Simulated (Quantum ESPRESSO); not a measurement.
A calculation with Quantum ESPRESSO 7.5 of BiO (native input, structure typed inline):

Contents of pw.in:

```
&CONTROL
  calculation = 'scf'
  prefix = 'pwscf'
  outdir = './tmp'
  pseudo_dir = './pseudo'
  tprnfor = .true.
  tstress = .true.
  disk_io = 'low'
/
&SYSTEM
  ibrav = 0
  nat = 2
  ntyp = 2
  ecutwfc = 55
  ecutrho = 440
  nbnd = 17
  occupations = 'smearing'
  smearing = 'fd'
  degauss = 0.00367493
/
&ELECTRONS
  conv_thr = 4d-10
  electron_maxstep = 120
  mixing_beta = 0.5
/
ATOMIC_SPECIES
Bi   208.9804 Bi_pbe_v1.uspp.F.UPF
O     15.9990 O.pbe-n-kjpaw_psl.0.1.UPF
CELL_PARAMETERS angstrom
   1.9998985427    1.1546419620    3.1223286876
  -1.9998985427    1.1546419620    3.1223286876
   0.0000000000   -2.3092839240    3.1223286876
ATOMIC_POSITIONS crystal
Bi     0.0072720000    0.0072720000    0.0072720000
O      0.2677280000    0.2677280000    0.2677280000
K_POINTS automatic
8 8 8 0 0 0
```

pp_density.in

```
&INPUTPP
  prefix = 'pwscf'
  outdir = './tmp'
  filplot = 'density.dat'
  plot_num = 0
/
&PLOT
  nfile = 1
  filepp(1) = 'density.dat'
  iflag = 3
  output_format = 6
  fileout = 'density.cube'
/
```

The input pp_potential.in:

```
&INPUTPP
  prefix = 'pwscf'
  outdir = './tmp'
  filplot = 'potential.dat'
  plot_num = 11
/
&PLOT
  nfile = 1
  filepp(1) = 'potential.dat'
  iflag = 3
  output_format = 6
  fileout = 'potential.cube'
/
```

Potentials or basis: SSSP 1.3 efficiency PBE.

Command:

```bash
$ OMP_NUM_THREADS=1 pw.x -in pw.in > pw.out
$ OMP_NUM_THREADS=1 pp.x -in pp_density.in > pp_density.out
$ OMP_NUM_THREADS=1 pp.x -in pp_potential.in > pp_potential.out
```

The cell comes from a database or a generator and needn't be the stable form of this composition.

Problem. Write the same calculation in another form: ASE script, structure from a POSCAR.

Solution. As run:

Contents of run.py:

```python
import numpy as np
from ase.calculators.espresso import Espresso, EspressoProfile
from ase.io import read

atoms = read('POSCAR')

input_data = {
    'control': {'calculation': 'scf', 'prefix': 'pwscf', 'outdir': './tmp', 'tprnfor': True, 'tstress': True, 'disk_io': 'nowf'},
    'system': {'ecutwfc': 55.0, 'ecutrho': 440.0, 'nbnd': 17, 'occupations': 'smearing', 'smearing': 'fd', 'degauss': 0.00367493},
    'electrons': {'conv_thr': 4e-10, 'electron_maxstep': 120, 'mixing_beta': 0.5},
}
pseudopotentials = {'Bi': 'Bi_pbe_v1.uspp.F.UPF', 'O': 'O.pbe-n-kjpaw_psl.0.1.UPF'}
profile = EspressoProfile(command='pw.x', pseudo_dir='pseudo')
dft = Espresso(profile=profile, input_data=input_data, pseudopotentials=pseudopotentials, kpts=(8, 8, 8), koffset=(0, 0, 0))
atoms.calc = dft

print(f'energy {atoms.get_potential_energy():.8f} eV')
print('forces (eV/A)')
print(np.round(atoms.get_forces(), 6))
print('stress (eV/A^3, Voigt)')
print(np.round(atoms.get_stress(), 8))
print(f'Fermi level {dft.get_fermi_level():.4f} eV')
```

File POSCAR:

```
BiO
1.0
    1.9998985427      1.1546419620      3.1223286876
   -1.9998985427      1.1546419620      3.1223286876
    0.0000000000     -2.3092839240      3.1223286876
Bi O
1 1
Direct
    0.0072720000      0.0072720000      0.0072720000
    0.2677280000      0.2677280000      0.2677280000
```

Potentials or basis: SSSP 1.3 efficiency PBE.

The run is started by

```sh
$ OMP_NUM_THREADS=1 python run.py
```

Both were run:

|  | native input, structure typed inline | ASE script, structure from a POSCAR |
| --- | --- | --- |
| Pressure | 0.2 GPa | 0.2 GPa |
| Largest force | 0.015 eV/Å | 0.015 eV/Å |
| Band gap on the k mesh | none (metal or under the smearing width) | none (metal or under the smearing width) |

Keys that steer only the numerical path or the files written may differ.

Caveat: spin-orbit coupling is left out, which moves the levels of the heavy elements; an odd number of electrons without spin polarisation forces a metal; a magnetic or distorted state may lie lower.

Of two timed runs behind this (PBE single point; inputs of 2 atoms), the shorter took 33 s of wall time and the longer 44 s, on one thread of Arm Neoverse V2 or Intel Xeon Platinum 8488C (Sapphire Rapids). The hosts were shared with other jobs.
